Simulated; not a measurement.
**Bands of PbI₂**

```xyz
3
Lattice="2.2785 1.3155 6.9790 -2.2785 1.3155 6.9790 0.0000 -2.6310 6.9790" Properties=species:S:1:pos:R:3 pbc="T T T"
Pb    0.0000    0.0000    0.0000
I     0.0000    0.0000    5.1296
I     0.0000    0.0000   15.8074
```

Atoms are numbered in the order listed.

The cell is COD entry 9009142, as deposited and not checked against the literature; nothing was relaxed.

Spin–orbit coupling is left out, though it moves levels of the heavy atoms by tenths of an eV or more.

Method: DFT, PBE, all-electron LAPW, scalar-relativistic.

Sampling and basis: a Γ-centred 8×8×8 k mesh, Fermi–Dirac smearing of 0.02 eV, basis error target 1 meV/atom, no spin polarisation.

Points in fractions of the reciprocal vectors of this cell: Γ (0, 0, 0), T (0.5, 0.5, 0.5), H2 (0.81, 0.19, 0.5), H0 (0.5, -0.19, 0.19), L (0.5, 0, 0), S0 (0.345, -0.345, 0), S2 (0.655, 0, 0.345), F (0.5, 0, 0.5). The path joins them by straight lines in the order Γ–T–H2–H0–L–Γ–S0–S2–F; legs that retrace an earlier one aren't tabulated. Energies are in eV from the top of the valence band.

(1) Metal or insulator at this level of theory?

(2) Tabulate bands 40 to 46, counted from the lowest band of the run, along the path.

## Answers

(1) An insulator or semiconductor: gap 2.21 eV, direct at T (0.5, 0.5, 0.5).

(2) 
```csv
k (1/Å),point,band 40,band 41,band 42,band 43,band 44,band 45,band 46
0.00,Γ,-1.05,-0.98,-0.98,-0.79,2.40,3.19,3.19
0.11,,-1.10,-0.93,-0.93,-0.60,2.37,3.20,3.20
0.23,,-1.17,-0.86,-0.86,-0.30,2.30,3.22,3.22
0.34,,-1.21,-0.82,-0.82,-0.08,2.24,3.23,3.23
0.45,T,-1.23,-0.80,-0.80,0.00,2.21,3.24,3.24
0.66,,-1.52,-1.07,-0.80,-0.15,2.71,3.41,3.42
0.88,,-1.57,-1.39,-0.95,-0.49,3.14,3.76,3.84
1.09,,-1.89,-1.33,-1.02,-0.66,3.16,4.05,4.09
1.30,H2,-2.40,-1.28,-1.19,-0.39,3.36,4.00,4.38
1.38,,-2.40,-1.35,-1.16,-0.35,3.43,3.95,4.39
1.46,,-2.38,-1.40,-1.13,-0.34,3.50,3.88,4.39
1.54,,-2.40,-1.35,-1.16,-0.35,3.43,3.95,4.39
1.62,H0,-2.40,-1.28,-1.19,-0.39,3.36,4.00,4.38
1.76,,-2.64,-1.35,-1.31,-0.18,3.61,3.93,4.31
1.89,,-2.49,-1.49,-1.31,-0.16,3.65,3.92,4.17
2.02,,-2.15,-1.60,-1.24,-0.36,3.28,4.02,4.31
2.15,L,-1.93,-1.67,-1.19,-0.51,3.08,4.10,4.39
2.35,,-1.83,-1.35,-1.15,-0.43,3.11,4.02,4.20
2.55,,-1.58,-1.04,-0.94,-0.24,2.97,3.70,3.74
2.76,,-1.26,-0.95,-0.76,-0.37,2.73,3.10,3.37
2.96,Γ,-1.05,-0.98,-0.98,-0.79,2.40,3.19,3.19
3.20,,-1.17,-1.11,-0.64,-0.32,2.85,3.01,3.49
3.44,,-1.66,-1.53,-0.62,-0.11,3.25,3.40,4.03
3.67,,-2.32,-1.78,-0.82,-0.13,3.52,3.84,4.29
3.91,S0,-2.38,-1.40,-1.13,-0.34,3.50,3.88,4.39
3.99,,-2.44,-1.37,-1.17,-0.31,3.47,3.94,4.39
4.06,,-2.51,-1.29,-1.25,-0.30,3.45,3.97,4.38
4.14,,-2.44,-1.37,-1.17,-0.31,3.47,3.94,4.39
4.22,S2,-2.38,-1.40,-1.13,-0.34,3.50,3.88,4.39
4.32,,-2.11,-1.20,-1.16,-0.52,3.50,3.66,4.33
4.43,,-1.92,-1.12,-1.01,-0.71,3.28,3.54,4.25
4.54,,-1.86,-1.14,-0.93,-0.73,2.92,3.62,4.20
4.64,F,-1.86,-1.27,-0.82,-0.70,2.77,3.66,4.18
```

Cost: the run behind this (3 atoms in its input) took 71 s (wall time) on one thread (processor not recorded). The program was a development build.
